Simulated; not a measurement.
## NaCN: what symmetry allows forces and stress to be

```
Na C N
1.0
    -1.84283    2.80521    2.41487
     1.84283   -2.80521    2.41487
     1.84283    2.80521   -2.41487
Na C N
1 1 1
Direct
  0.01142 0.01142 0.00000
  0.61613 0.11613 0.50000
  0.39109 0.89109 0.50000
```

The calculation used DFT PBEsol, scalar-relativistic, plane waves, PAW.

Cutoff 420 eV; k points 8×8×8 on the computed 3-atom cell (Γ-centred); Gaussian smearing, width 0.02 eV; no spin polarisation.

This distorted cell has space group Imm2, with 4 operations.

Problem. Without a calculation: in which directions can each atom feel a force?

Solution. A force must be left unchanged by every operation that keeps its atom in place, so it lies in the space that those operations leave fixed. Atoms that the group maps onto each other feel forces of one size.
```tsv
atom	site symmetry	operations at the site	equivalent to atom	allowed force (Cartesian)
Na1	mm2	4	1	along (0.00, 0.00, 1.00)
C2	mm2	4	2	along (0.00, 0.00, 1.00)
N3	mm2	4	3	along (0.00, 0.00, 1.00)
```

That leaves 3 independent force components of 9, tied by 1 condition that the forces sum to zero, so 2 remain. A relaxation in this cell that keeps the symmetry moves the atoms in these directions alone.

Problem. And the stress tensor?

Solution. It must be invariant under the point group, which leaves 3 independent components: yz, xz, xy vanish.

Problem. Do the computed values obey this?

Solution. Yes. Forces (eV/Å):
```
Na1   0.000   0.000   0.110
C2    0.000   0.000  12.203
N3    0.000   0.000 -12.313
```

Stress (GPa, compression positive, xx yy zz yz xz xy): -1.86 -1.02 41.36 0.00 0.00 0.00. The program imposes the same operations on density, forces and stress, so this confirms the analysis and is no independent test of the calculation.

Timing: the PBEsol single point behind this (3 atoms in its input) took 4.2 s of wall time on one thread (processor not recorded). The program was a development build.
